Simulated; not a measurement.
**SrCd: LDA, GGA and meta-GGA on one cell**

Aim: hold the geometry of SrCd and change the functional (LDA, PBEsol, r²SCAN), with LAPW and PAW, to see how pressure and electronic structure move. Some runs scale the volume too.

Method: DFT, scalar-relativistic, functionals as named in each step.

**1. The starting structure**

It takes space group Pm-3m (No. 221, cubic). Conventional cell: a = 4.003 Å, b = 4.003 Å, c = 4.003 Å, α = 90.00°, β = 90.00°, γ = 90.00°. Around Sr (site symmetry m-3m) lie 8 Cd at 3.47 Å. Cd (site symmetry m-3m) is surrounded by 8 Sr at 3.47 Å.

Coordinates:

```cif
data_structure
_symmetry_space_group_name_H-M 'Pm-3m'
_symmetry_Int_Tables_number 221
_cell_length_a 4.0030
_cell_length_b 4.0030
_cell_length_c 4.0030
_cell_angle_alpha 90.000
_cell_angle_beta 90.000
_cell_angle_gamma 90.000
_cell_volume 64.14
loop_
_atom_site_label
_atom_site_type_symbol
_atom_site_symmetry_multiplicity
_atom_site_Wyckoff_symbol
_atom_site_fract_x
_atom_site_fract_y
_atom_site_fract_z
_atom_site_occupancy
Sr1 Sr 1 b 0.50000 0.50000 0.50000 1
Cd1 Cd 1 a 0.00000 0.00000 0.00000 1
```

The file gives the conventional cell by its symmetry; the runs use the cell typed in the input.

Atoms are numbered in the order of the input: Sr1, Cd2.

**2. LDA, LAPW**

Contents of input.yaml:

```yaml
crystal:
  lattice:
    - [4.003, 0.0, 0.0]
    - [0.0, 4.003, 0.0]
    - [0.0, 0.0, 4.003]
  atoms:
    - { symbol: Sr, position: [0.5, 0.5, 0.5] }
    - { symbol: Cd, position: [0.0, 0.0, 0.0] }
kpoints:
  mp_grid: { grid: [9, 9, 9] }
  band_path:
    path:
      - [0.0, 0.0, 0.0]
      - [0.0, 0.5, 0.0]
      - [0.5, 0.5, 0.0]
      - [0.0, 0.0, 0.0]
      - [0.5, 0.5, 0.5]
      - [0.0, 0.5, 0.0]
      - [0.5, 0.5, 0.5]
      - [0.5, 0.5, 0.0]
    npoints: 5
scf:
  occupations: { method: fermi_dirac, width: 0.05 }
hamiltonian:
  xc: lda
  pseudopotentials: { kind: all_electron, lapw: { basis_error: 0.0005 } }
output:
  forces: true
  stress: true
  eigenvalues: true
```

**3. LDA, PAW**

input.yaml, as its differences from that of step 2:

```diff
@@ -25,3 +25,3 @@
   xc: lda
-  pseudopotentials: { kind: all_electron, lapw: { basis_error: 0.0005 } }
+  pseudopotentials: { kind: paw }
 output:
@@ -30 +30,2 @@
   eigenvalues: true
+  efg: { contact_densities: true }
```

**4. PBEsol, LAPW**

input.yaml, as its differences from that of step 3:

```diff
@@ -24,4 +24,4 @@
 hamiltonian:
-  xc: lda
-  pseudopotentials: { kind: paw }
+  xc: pbesol
+  pseudopotentials: { kind: all_electron, lapw: { basis_error: 0.0005 } }
 output:
@@ -30,2 +30 @@
   eigenvalues: true
-  efg: { contact_densities: true }
```

**5. PBEsol, PAW**

input.yaml, as its differences from that of step 4:

```diff
@@ -25,3 +25,3 @@
   xc: pbesol
-  pseudopotentials: { kind: all_electron, lapw: { basis_error: 0.0005 } }
+  pseudopotentials: { kind: paw }
 output:
@@ -30 +30,2 @@
   eigenvalues: true
+  efg: { contact_densities: true }
```

**6. r²SCAN, LAPW**

input.yaml, as its differences from that of step 5:

```diff
@@ -24,4 +24,4 @@
 hamiltonian:
-  xc: pbesol
-  pseudopotentials: { kind: paw }
+  xc: r2scan
+  pseudopotentials: { kind: all_electron, lapw: { basis_error: 0.0005 } }
 output:
@@ -30,2 +30 @@
   eigenvalues: true
-  efg: { contact_densities: true }
```

**7. r²SCAN, PAW**

input.yaml, as its differences from that of step 6:

```diff
@@ -25,3 +25,3 @@
   xc: r2scan
-  pseudopotentials: { kind: all_electron, lapw: { basis_error: 0.0005 } }
+  pseudopotentials: { kind: paw }
 output:
@@ -30 +30,2 @@
   eigenvalues: true
+  efg: { contact_densities: true }
```

**8. r²SCAN, LAPW, volume × 0.96**

Contents of input.yaml:

```yaml
crystal:
  lattice:
    - [3.9488987734, 0.0, 0.0]
    - [0.0, 3.9488987734, 0.0]
    - [0.0, 0.0, 3.9488987734]
  atoms:
    - { symbol: Sr, position: [0.5, 0.5, 0.5] }
    - { symbol: Cd, position: [0.0, 0.0, 0.0] }
kpoints:
  mp_grid: { grid: [9, 9, 9] }
scf:
  occupations: { method: fermi_dirac, width: 0.05 }
hamiltonian:
  xc: r2scan
  pseudopotentials: { kind: all_electron, lapw: { basis_error: 0.0005 } }
output:
  forces: true
  stress: true
  eigenvalues: true
```

**9. r²SCAN, PAW, volume × 0.96**

input.yaml, as its differences from that of step 8:

```diff
@@ -14,3 +14,3 @@
   xc: r2scan
-  pseudopotentials: { kind: all_electron, lapw: { basis_error: 0.0005 } }
+  pseudopotentials: { kind: paw }
 output:
@@ -19 +19,2 @@
   eigenvalues: true
+  efg: { contact_densities: true }
```

(Steps that only read results are left out.)

Q: Predict the outcome of this session. Wanted: pressure, LDA; pressure, PBEsol; pressure, r²SCAN; pressure, r²SCAN, LAPW, volume × 0.96.

The runs gave:

```
                             quantity      value
                 pressure, LDA (LAPW)  -2.15 GPa
              pressure, PBEsol (LAPW)  -0.54 GPa
              pressure, r²SCAN (LAPW)   0.80 GPa
pressure, r²SCAN, LAPW, volume × 0.96   2.16 GPa
```

At the same cell the pressure rises in the order LDA (-2.1 GPa) < PBEsol (-0.5 GPa) < r²SCAN (0.8 GPa) (LAPW): the lower it is, the smaller the cell that the functional wants. A straight line through the two r²SCAN volumes puts zero pressure near 32.82 Å³/atom. Over the pairs set side by side here (LDA, PBEsol, r²SCAN, r²SCAN), PAW stays within 0.01 GPa of LAPW.

Cost: 8 timed runs behind this (inputs of 2 atoms) took 5.7 to 18 s of wall time each (median 12 s), on one thread (processor not recorded). The program was a development build.
